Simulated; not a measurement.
**TiOs as a strained film**

Computed with DFT PBEsol, scalar-relativistic, plane waves, PAW. Run with 420 eV cutoff, 18×18×18 k-mesh, Gaussian smearing of 0.10 eV, no spin polarisation.

The relaxed crystal:

```
Ti Os
1.0
     3.06207    0.00000    0.00000
     0.00000    3.06207    0.00000
     0.00000    0.00000    3.06207
Ti Os
1 1
Cartesian
  1.5310 1.5310 1.5310
  0.0000 0.0000 0.0000
```

The a-b plane is strained alike in both directions, as on a substrate, while c and the atoms relax within the symmetry that the strain leaves. Stress is positive in compression; energies are free energies at the smearing used, per atom. In a metal the modulus and the response of c depend on the k mesh and the smearing, and in simple metals such as Al they can be off by tens of per cent.

Spin–orbit coupling is left out, which can shift energies with elements as heavy as these.

```tsv
strain (%)	c (Å)	σ in plane (GPa)	ΔE (meV/atom)
-3.0	3.1271	17.79	45.85
-2.0	3.1038	11.45	19.92
-1.0	3.0818	5.53	4.85
+0.0	3.0621	-0.08	0.00
+1.0	3.0432	-5.40	4.94
+2.0	3.0261	-10.36	19.22
+3.0	3.0099	-14.95	42.18
```

Get the biaxial modulus twice, from the stresses and from the energies of the innermost pair.

From stress: M = −Δσ/Δε = (5.53 − (-5.40)) / 0.020 = 546 GPa. Two in-plane directions each store σε/2, so the energy density is Mε²: M = (mean ΔE)/(V ε²) = 4.90 meV / (14.355 Å³ × 0.010²) × 0.16022 GPa Å³/meV = 547 GPa. The two agree.

How well does Mε², with M from the stresses, predict the outermost points?

44.1 meV predicted against 45.8 computed at -3.0 %; 44.1 meV predicted against 42.2 computed at +3.0 %. The departures hold terms beyond second order and the noise of the energies.

How does c respond, and up to what thickness can a film with 1 % or 2 % misfit stay coherent on a thick substrate?

c answers with ε_c = −0.63 ε. In an isotropic solid that ratio is 2ν/(1 − ν), so ν = r/(2 + r) = 0.24. A film of thickness h stores Mε²h per area, 54.6 mJ/m² per nm at 1 %. The Matthews–Blakeslee balance for pure edge misfit dislocations, h = b/(8πf(1 + ν)) × (ln(h/b) + 1), with b taken as the in-plane vector a = 3.06 Å, solved by iteration, gives 3.3 nm at f = 1 % and 1.1 nm at 2 %. This is an isotropic estimate in which the moduli cancel; the real Burgers vector, glide system, anisotropy and slow kinetics can shift it by a factor of a few, mostly upward.

Wall time of the runs with 2 atoms in the input, where recorded: PBEsol single point, 7.3 s on one thread of AMD EPYC 7R43 (Zen 3); PBEsol cell relaxation (6 runs), 67 to 76 s each on one thread of Arm Neoverse V1. Launch command: `dft run input.yaml --threads 1 --pin off --max-ram 2560MiB --backend cpu --events-out ev --progress --plain --runs-dir out`. This isn't a like-for-like benchmark. The hosts were shared, so the times are rough. The program was a development build.
